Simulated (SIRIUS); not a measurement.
## Sm: equation of state with PBE

Sm:

```
Sm
1.0
     3.64400    0.00000    0.00000
    -1.82200    3.15580    0.00000
     0.00000    0.00000    5.87600
Sm
2
Direct
  0.66667 0.33333 0.75000
  0.33333 0.66667 0.25000
```

This isn't the form of Sm at room conditions, which is rhombohedral.

```
Program                                     : SIRIUS 7.12.0
Task                                        : equation of state
Functional                                  : PBE
Potentials or basis                         : all-electron FP-LAPW
Cutoff                                      : 168 eV
Basis                                       : apw+lo standard
k mesh                                      : 8 × 8 × 5
Occupations                                 : fermi-dirac, width 0.05 eV
Spin                                        : collinear spin, ferromagnetic start
Starting moments                            : [5.0, 5.0] μB
Muffin tin radii                            : Sm 2.65 bohr
Basis cutoff (gk_cutoff)                    : 3.51 1/bohr
Cutoff of density and potential (pw_cutoff) : 20 1/bohr
lmax of the basis                           : 11
lmax of density and potential               : 8
Valence relativity                          : iora
Core states                                 : Sm 1s2s2p3s3p3d4s4p
Local orbitals (radial functions)           : Sm 17
Smallest sphere radius times basis cutoff   : 9.3
```

The equilibrium volume is 39.07 Å³/atom (rough: see the caveat). The bulk modulus at fixed shape and positions is 18.0 GPa (rough).

Energy against volume, from the lowest point:
| volume (Å³/atom) | energy (meV/atom) |
| --- | --- |
| 31.759 | 70.48 |
| 32.435 | 54.72 |
| 33.110 | 40.34 |
| 33.786 | 27.83 |
| 34.462 | 17.10 |
| 35.138 | 7.60 |
| 35.813 | 0.00 |

All runs of the series together: 22 min on 2 threads of Arm Neoverse V2 (shared host).

Caveat: the minimum lies near or beyond the end of the volumes run; the fit is doubtful: noisy points or a state that changes with volume; the magnetic or orbital state may not be the lowest; the cell was scaled at fixed shape and fractional positions, which overstates the stiffness of a crystal with free parameters, most of all of layers and chains. The state reached can hang on the start; a lower one may exist.
